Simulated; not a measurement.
# Nb3Si under changes of volume

One of the cells (18.788 Å³/atom); the others are scaled copies at fixed shape and fractional positions:

```
CELL_PARAMETERS angstrom
4.22000 0.00000 0.00000
0.00000 4.22000 0.00000
0.00000 0.00000 4.22000
ATOMIC_POSITIONS crystal
Nb 0.50000 0.50000 0.00000
Nb 0.50000 0.00000 0.50000
Nb 0.00000 0.50000 0.50000
Si 0.00000 0.00000 0.00000
```

| Quantity | Value |
| --- | --- |
| Program | unnamed code |
| Functional | LDA |
| Potentials or basis | built-in PAW |
| Cutoff | 420 eV (not typed: the program's choice for these potentials) |
| k mesh | 6 × 6 × 6 |
| Occupations | fermi-dirac, width 0.05 eV |
| Spin | no spin polarisation |

```csv
volume (Å³/atom),energy over the lowest point (meV/atom),pressure (GPa)
17.661,0.00,-15.8
18.036,40.36,-18.4
18.412,86.55,-20.8
18.788,137.91,-22.9
19.164,193.85,-24.7
19.539,253.80,-26.3
19.915,?,?
```

**Question.** What does the run at 19.915 Å³/atom give?

**Answer.** Energy over the lowest point 317.29 meV/atom; pressure -27.7 GPa.

Worked out: A Birch-Murnaghan fit of order 3 (a polynomial in V^(-2/3)) to the other rows has no minimum within the range. It gives 317.60 meV/atom at 19.915 Å³/atom, against the run's 317.29, and -dE/dV = -27.9 GPa, against -27.7.

Energies are extrapolated to zero smearing.

Caveats: the PAW data sets come from PBE, with cores solved anew for the run's functional, which leaves a small shift of forces and pressure.

Run times: 7 timed runs behind this (LDA single point; inputs of 4 atoms) took 1.5 to 2.4 s of wall time each (median 1.8 s), on one thread of Intel Xeon at 2.3 GHz. Launch command: `dft run input.yaml --threads 1 --pin off --max-ram 3584MiB --backend cpu --events-out ev --progress --plain --runs-dir out`. The hosts were shared with other jobs. The program was a development build.
